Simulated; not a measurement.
Mo2N under changes of volume

One of the cells (11.990 Å³/atom); the others are scaled copies at fixed shape and fractional positions:

```
Mo N
1.0
     1.44078    0.83184    5.00210
    -1.44078    0.83184    5.00210
     0.00000   -1.66367    5.00210
Mo N
2 1
Direct
  0.75711 0.75711 0.75711
  0.24289 0.24289 0.24289
  0.00000 0.00000 0.00000
```

The cell comes from a database or a generator and needn't be the stable form of this composition.

| Property | Result |
| --- | --- |
| Program | unnamed code |
| Functional | LDA |
| Potentials or basis | built-in PAW |
| Cutoff | 420 eV (not typed: the program's choice for these potentials) |
| k mesh | 11 × 11 × 11 |
| Occupations | fermi-dirac, width 0.05 eV |
| Spin | no spin polarisation |

```csv
volume (Å³/atom),energy over the lowest point (meV/atom),pressure (GPa),largest force (eV/Å)
11.271,7.20,8.9,0.050
11.510,0.00,1.0,0.169
11.750,4.00,-6.1,0.277
11.990,18.02,-12.4,0.375
12.230,?,?,?
12.470,71.95,-23.1,0.545
12.709,110.03,-27.6,0.618
```

Q: What does the run at 12.230 Å³/atom give?

A: Energy over the lowest point 40.98 meV/atom; pressure -18.1 GPa; largest force 0.464 eV/Å.

Worked out: A Birch-Murnaghan fit of order 3 (a polynomial in V^(-2/3)) to the other rows has its minimum at 11.54 Å³/atom with B0 = V·E''(V) = 354 GPa and B' = 4.3 at fixed shape and positions, which overstates the stiffness. It gives 40.97 meV/atom at 12.230 Å³/atom, against the run's 40.98, and -dE/dV = -18.1 GPa, against -18.1.

Energies are extrapolated to zero smearing.

Caveats: the PAW data sets come from PBE, with cores solved anew for the run's functional, which leaves a small shift of forces and pressure.

Run times: 7 timed runs behind this (LDA single point; inputs of 3 atoms) took 7.3 to 14 s of wall time each (median 11 s), on 2 threads of Intel Xeon at 2.5 GHz (Skylake/Cascade Lake). Launch command: `dft run input.yaml --threads 2 --pin off --max-ram 5632MiB --backend cpu --events-out ev --progress --plain --runs-dir out`. The hosts were shared, so the times are rough. The program was a development build.
